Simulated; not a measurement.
An input for Zr7N4O8

```yaml
crystal:
  lattice:
    - [6.274436, 0.0, 0.0]
    - [-1.010738, 6.214777, 0.0]
    - [-1.024998, -1.255637, 6.15913]
  atoms:
    - { symbol: Zr, position: [0.400291, 0.700069, 0.870381], spin: 2.0 }
    - { symbol: Zr, position: [0.995451, 0.009113, 0.01323] }
    - { symbol: Zr, position: [0.134066, 0.599816, 0.317834] }
    - { symbol: Zr, position: [0.311475, 0.127111, 0.592303] }
    - { symbol: Zr, position: [0.704725, 0.867165, 0.38294] }
    - { symbol: Zr, position: [0.857474, 0.381876, 0.703365] }
    - { symbol: Zr, position: [0.615602, 0.291671, 0.143524] }
    - { symbol: "N", position: [0.580287, 0.177998, 0.435101] }
    - { symbol: "N", position: [0.670905, 0.93085, 0.062888] }
    - { symbol: "N", position: [0.073965, 0.922974, 0.324669] }
    - { symbol: "N", position: [0.938019, 0.33806, 0.070698] }
    - { symbol: O, position: [0.817516, 0.568578, 0.432185] }
    - { symbol: O, position: [0.574498, 0.439132, 0.824174] }
    - { symbol: O, position: [0.172147, 0.411412, 0.573297] }
    - { symbol: O, position: [0.90961, 0.058022, 0.681876] }
    - { symbol: O, position: [0.424726, 0.580867, 0.182247] }
    - { symbol: O, position: [0.426577, 0.807584, 0.580224] }
    - { symbol: O, position: [0.32294, 0.096615, 0.923122] }
    - { symbol: O, position: [0.069593, 0.69082, 0.886043] }
kpoints:
  mp_grid: { grid: [4, 4, 4] }
scf:
  occupations: { method: fermi_dirac, width: 0.02 }
  max_iter: 50
hamiltonian:
  xc: pbe
  pseudopotentials: { kind: paw }
output:
  forces: true
  stress: true
  populations: true
  efg:
    quadrupole_moments_barn: { Zr: -0.176, "N": 0.02044, O: -0.02558 }
    contact_densities: true
```

```sh
dft run input.yaml --threads 1 --pin off --max-ram 2560MiB --backend cpu --events-out ev --progress --plain --runs-dir out
```

Q: Does this calculation finish, and if not, why?

A: The program refused the input. The input holds a moment without spin polarisation. The program says:

```
Error: inconsistent input (magnetization.spin_polarized): false but per-atom `spin:`, `per_species`, `initial_magnetization`, `magnetic_field`, or `spin_locking` is set
```

Against a sound input the change was `crystal.atoms[0].spin`: not typed → 2.0; `scf.max_iter`: not typed → 50.

With the sound settings the run converges and gives V_zz (10²¹ V/m²) Zr1 8.81 (η 0.64), Zr2 12.78 (η 0.13), Zr3 8.55 (η 0.60), Zr4 -4.60 (η 0.97), Zr5 7.88 (η 0.75), Zr6 4.02 (η 0.83), among others; a site carries the number of its first atom in the input. Without spin–orbit coupling (the program notes it for Zr) the gradients can shift by some per cent, and by up to a factor of two, as the program warns.
